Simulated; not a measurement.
**PdS₂: Quadrupolar parameters**

The cell is an entry of the Crystallography Open Database (COD) whose atoms were relaxed with PBE, the cell held.

Space group Pbca (No. 61); a = 5.4600, b = 5.5410, c = 7.5310 Å.

| site | Wyckoff | site symmetry | x | y | z |
| --- | --- | --- | --- | --- | --- |
| Pd | 4a | -1 | 0.0000 | 0.0000 | 0.0000 |
| S | 8c | 1 | 0.1042 | 0.1100 | 0.4157 |

One atom of each set is listed.

Computed with an electronic-structure code: DFT, PBE, plane waves and PAW, scalar-relativistic, 420 eV cutoff, Γ-centred 6×6×5 k-points, Fermi–Dirac smearing 0.05 eV.

Conventions: |V_zz| ≥ |V_yy| ≥ |V_xx|, η = (V_xx − V_yy)/V_zz, C_Q = eQV_zz/h.

¹⁰⁵Pd: I = 5/2, Q = 660.0 mb; S-33: I = 3/2, Q = -69.40 mb. Q values from Pyykkö, Mol. Phys. 116, 1328 (2018).

Task: What field gradients does the calculation give at each kind of site?

Result: 

| site | atoms | first shell | V_zz (10²¹ V/m²) | η | C_Q (MHz) |
| --- | --- | --- | --- | --- | --- |
| Pd | 4 | 4 S at 2.32–2.33 Å; also 2 S at 3.24 Å | -7.64 | 0.21 | -122 |
| S | 8 | 1 S at 2.10 Å, 2 Pd at 2.32–2.33 Å; also 1 Pd at 3.24 Å | 17.74 | 0.53 | -29.8 |

The structure holds S–S bonds (2.10 Å). At S V_zz points along its shortest bond, to S (within 6°).

The run finds no gap above 0.1 eV (a metal, or nearly one), so the gradients can move by 10 % or more with the k-mesh. Without spin–orbit coupling (the program notes it for Pd) the gradients can shift by some per cent, and by up to a factor of two, as the program warns. With these PAW files V_zz is typically within 2 to 3 % of all-electron values, but misses above 10 % occur on Pd. Semilocal functionals make gaps too small and can close them, so the real compound need not be a metal.

The run behind this (12 atoms in its input) took 2.5 min of wall time on one thread of Arm Neoverse V2. Launch command: `dft run input.yaml --threads 1 --pin off --max-ram 2560MiB --backend cpu --events-out ev --progress --plain --runs-dir out`. The host was shared, so the time is rough. The program was a development build.
